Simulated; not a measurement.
## Choice of functional: GdIn

```yaml
crystal:
  lattice:
    - [3.79966, 0.00000, 0.00000]
    - [0.00000, 3.79966, 0.00000]
    - [0.00000, 0.00000, 3.79966]
  atoms:
    - { symbol: Gd, position: [0.00000, 0.00000, 0.00000] }
    - { symbol: In, position: [0.50000, 0.50000, 0.50000] }
```

Atoms are numbered in the order listed.

The cell is the one relaxed in the Materials Project (mp-21005), not relaxed further here; entries there can be hypothetical.

Where the f shell is localised, expect the real compound to differ from this run without U.

The magnetic state is the one reached from the start moments; no search over orders was made, so it needn't be the ground state.

Spin–orbit coupling is left out, though it moves levels of the heavy atoms by tenths of an eV or more.

One fixed cell is solved with several functionals by full-potential LAPW, scalar-relativistically. A positive pressure means that the functional wants a larger cell.

Numerical set-up: a Γ-centred 9×9×9 k mesh, Fermi–Dirac smearing of 0.05 eV, basis error target 1 meV/atom, spin-polarised from start moments Gd1 7 μB.

| setting | P (GPa) | spin moment on Gd1 (μB) | lowest spin-up level at Γ above −25 eV, from the valence-band top or, without a gap, the Fermi level (eV) |
| --- | --- | --- | --- |
| PBEsol | ? | 7.13 | -22.63 |
| LDA | -4.43 | 7.08 | -22.52 |
| r²SCAN | -0.38 | ? | -24.08 |
| PBE | 0.62 | 7.14 | -22.69 |

Q: What belongs in the row "r²SCAN", column "spin moment on Gd1 (μB)"?

A: 7.40.

Q: Fill in "P (GPa)" for the row "PBEsol".

A: -2.36.

Timing: 4 timed runs behind this (inputs of 2 atoms) took 19 to 51 s of wall time each, on one thread (processor not recorded). The program was a development build.
